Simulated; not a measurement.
# Polymorphs of Co4Ge

Theory: DFT PBE, scalar-relativistic, plane waves, PAW. All cells share a 420 eV cutoff and Γ-centred k meshes spaced at most about 0.3 Å⁻¹ (about 0.25 or finer for metals, 2π included). Spin is collinear.

The zero of energy is the elements' standard structures at the same level; no fitted shifts are applied.

These are static total energies at zero pressure. Larger cells and other orderings weren't all tried, so the list isn't exhaustive. The magnetic state reached may not be the lowest.

Invented guesses and database cells were relaxed alike, and ends that match in structure, energy and magnetic state were merged. ΔE counts from the first row. Coordination counts Co atoms around Ge (those within 1.25 times the shortest such distance or 1.15 times the sum of covalent radii). The ends were matched against large subsets of the Crystallography Open Database and the Materials Project, so a missing match doesn't prove that a structure is unreported.

```json
{"#": "1", "reached from": "a Materials Project cell", "type and space group": "R-3m (No. 166)", "atoms": "5", "Å³/atom": "11.8", "coordination": "Ge 6", "ΔE (meV/atom)": "0", "gap on mesh (eV)": "0.00", "moments": "parallel, 1.6 μB", "in databases": "Materials Project"}
{"#": "2", "reached from": "random cell", "type and space group": "F-43m (No. 216)", "atoms": "5", "Å³/atom": "14.4", "coordination": "Ge 12", "ΔE (meV/atom)": "341", "gap on mesh (eV)": "0.00", "moments": "parallel, 1.6 μB", "in databases": "no match"}
{"#": "3", "reached from": "random cell", "type and space group": "P6/mmm (No. 191)", "atoms": "5", "Å³/atom": "17.2", "coordination": "Ge 2", "ΔE (meV/atom)": "571", "gap on mesh (eV)": "0.00", "moments": "parallel, 1.5 μB", "in databases": "no match"}
{"#": "4", "reached from": "random cell", "type and space group": "Pm-3m (No. 221)", "atoms": "5", "Å³/atom": "15.5", "coordination": "Ge 6", "ΔE (meV/atom)": "990", "gap on mesh (eV)": "0.00", "moments": "parallel, 1.5 μB", "in databases": "no match"}
```

The lowest: Space group R-3m (No. 166), trigonal, a = 2.623 Å, c = 29.694 Å. Around Ge lie 6 Co at 2.52 Å and 6 Ge at 2.62 Å; Co on its first site has 3 Co at 2.46 Å, 3 Ge at 2.52 Å and 6 Co at 2.62 Å; Co on its second site has 12 Co at 2.46–2.62 Å. Its energy over the elements is +0.14 eV/atom. A positive value: parting into the elements would lower its energy. Materials Project cells can be hypothetical, and an observed structure of this formula, if there is one, may be missing.

```
CELL_PARAMETERS angstrom
1.31130 0.75708 9.89803
-1.31130 0.75708 9.89803
0.00000 -1.51416 9.89803
ATOMIC_POSITIONS crystal
Ge 0.00000 0.00000 0.00000
Co 0.40131 0.40131 0.40131
Co 0.79984 0.79984 0.79984
Co 0.20016 0.20016 0.20016
Co 0.59869 0.59869 0.59869
```

The second: Space group F-43m (No. 216), cubic, a = 6.611 Å. Around Ge lie 12 Co at 2.74 Å; Co has 6 Co at 2.34 Å and 3 Ge at 2.74 Å. Counting Co atoms around Ge, the first has Ge 6 and the second has Ge 12. The first holds Ge–Ge nets (shortest 2.62 Å); in the second the shortest Ge–Ge distance is 4.67 Å. Cells relaxed within their symmetry can be saddle points.

Space group F-43m (No. 216). a = 6.611 Å, b = 6.611 Å, c = 6.611 Å, α = 90.00°, β = 90.00°, γ = 90.00°
```tsv
atom	site	symmetry	x	y	z
Ge	4a	-43m	0.0000	0.0000	0.0000
Co	16e	.3m	0.6250	0.1250	0.8750
```

Some types were kept out of the candidates beforehand, so the set may lack a known form.

The lowest cell is essentially a face-centred-cubic-like stacking of close-packed layers, one of Ge for every four of Co. Its advantage over the second cell probably comes from dense metallic packing and short Co–Ge contacts. The F-43m cell is a Laves-type framework with half of the large sites empty. Its Ge has twelve Co neighbours, but at 2.74 Å against 2.52 Å in the first, so the higher count doesn't mean stronger bonding. Openness alone doesn't order the whole set: the Pm-3m cell is denser than P6/mmm, yet lies higher.

The positive energy over the elements is notable because Co and Ge are known to form stable intermetallics. Gathering Ge into complete layers replaces favourable Co–Ge contacts with Ge–Ge ones, which suggests that the layered order, rather than any general aversion between the elements, carries much of the cost. A close-packed arrangement with Ge dispersed among Co would probably lie lower. The result therefore counts against this layered compound, but not against Co-rich alloying as such.
